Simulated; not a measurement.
## EuMg2Bi2: the effect of starting spin order

EuMg2Bi2:

```
CELL_PARAMETERS angstrom
4.77160 0.00000 0.00000
-2.38580 4.13233 0.00000
0.00000 0.00000 7.83650
ATOMIC_POSITIONS crystal
Bi 0.33333 0.66667 0.75008
Bi 0.66667 0.33333 0.24992
Eu 0.00000 0.00000 0.00000
Mg 0.33333 0.66667 0.37240
Mg 0.66667 0.33333 0.62760
```

Alike in all runs:

* Program: an electronic-structure code
* Task: single point
* Functional: PBE
* Potentials or basis: built-in PAW
* Cutoff: 420 eV (not typed: the program's choice for these potentials)
* k mesh: 7 × 7 × 4
* Occupations: fermi-dirac, width 0.05 eV

Question: One run gave: energy over the lowest run 1476.4 meV/atom; pressure 0.2 GPa; largest force 0.32 eV/Å; final net moment 0.00 μB; final largest site moment 0.00 μB. Which starting spin order did it use?
A. spin off
B. random
C. fm

Answer: A.

| starting spin order | spin | starting moments | energy over the lowest run (meV/atom) | pressure (GPa) | largest force (eV/Å) | final net moment (μB) | final largest site moment (μB) |
| --- | --- | --- | --- | --- | --- | --- | --- |
| spin off | no spin polarisation | - | 1476.4 | 0.2 | 0.32 | 0.00 | 0.00 |
| fm | collinear spin, ferromagnetic start | [0.0, 0.0, 7.0, 0.0, 0.0] μB | 0.0 | 1.1 | 0.17 | 7.00 | 6.89 |
| random | collinear spin, random start | [0.0, 0.0, 2.24, 0.0, 0.0] μB | 0.0 | 1.1 | 0.17 | 7.00 | 6.89 |

Timing: 3 timed runs behind this (PBE single point; inputs of 5 atoms) took 21 to 58 s of wall time each, on 2 threads of Arm Neoverse V2. Launch command: `dft run input.yaml --threads 2 --pin off --max-ram 5632MiB --backend cpu --events-out ev --progress --plain --runs-dir out`. The hosts were shared with other jobs. The program was a development build.
